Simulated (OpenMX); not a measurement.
ZrO2:

```
Zr O
1.0
     4.86771    0.00000    0.00000
     0.00000    4.86771    0.00000
     0.00000    0.00000    3.25880
Zr O
2 4
Direct
  0.50000 0.50000 0.50000
  0.00000 0.00000 0.00000
  0.30560 0.69440 0.00000
  0.80560 0.80560 0.50000
  0.19440 0.19440 0.50000
  0.69440 0.30560 0.00000
```

Measurements of this composition are mostly on another form, of space group No. 14.

| Quantity | Value |
| --- | --- |
| Program | OpenMX 3.8.5 |
| Task | single point |
| Functional | PBE |
| Potentials or basis | OpenMX 2013 PBE set, Zr7.0-s3p2d2, O6.0-s2p2d1, grid cutoff 400 Ry |
| k mesh | 7 × 7 × 9 |
| Occupations | fermi-dirac, width 0.05 eV |
| Spin | no spin polarisation |

On this cell: pressure 6.6 GPa; largest force 0.107 eV/Å; band gap on the k mesh 3.38 eV, direct.

The same run follows on a disturbed copy (atoms moved at random, drawn with an rms of 0.05 Å):

```
Zr O
1.0
     4.86771    0.00000    0.00000
     0.00000    4.86771    0.00000
     0.00000    0.00000    3.25880
Zr O
2 4
Direct
  0.49457 0.51033 0.49902
  0.99087 0.99004 0.99165
  0.30670 0.68490 0.99546
  0.81617 0.80118 0.49913
  0.19983 0.19537 0.51372
  0.69649 0.30810 0.99927
```

Q: What changes?

A: The energy moves by +23.6 meV/atom; pressure 7.5 GPa; largest force 1.768 eV/Å; band gap on the k mesh 3.22 eV, indirect (least direct gap 3.31 eV).

Forces on the atoms (eV/Å):
```
Zr   0.125 -1.517 -0.075
Zr   0.606  1.649  0.201
O   -0.466  0.891  0.237
O   -0.435 -0.299 -0.017
O   -0.132 -0.399 -0.382
O    0.302 -0.322  0.028
```

Caveats: an odd mesh through Γ misses points on the zone boundary, where band edges often lie; the basis of atomic orbitals isn't converged, which shifts pressures, moduli and gaps.

Run times: of two timed runs behind this (PBE single point; inputs of 6 atoms), the shorter took 3.7 min of wall time and the longer 4 min, on one thread of Arm Neoverse V2. Launch command: `openmx ZrO2.dat -nt 1 > ZrO2.std`. The hosts were shared, so the times are rough.
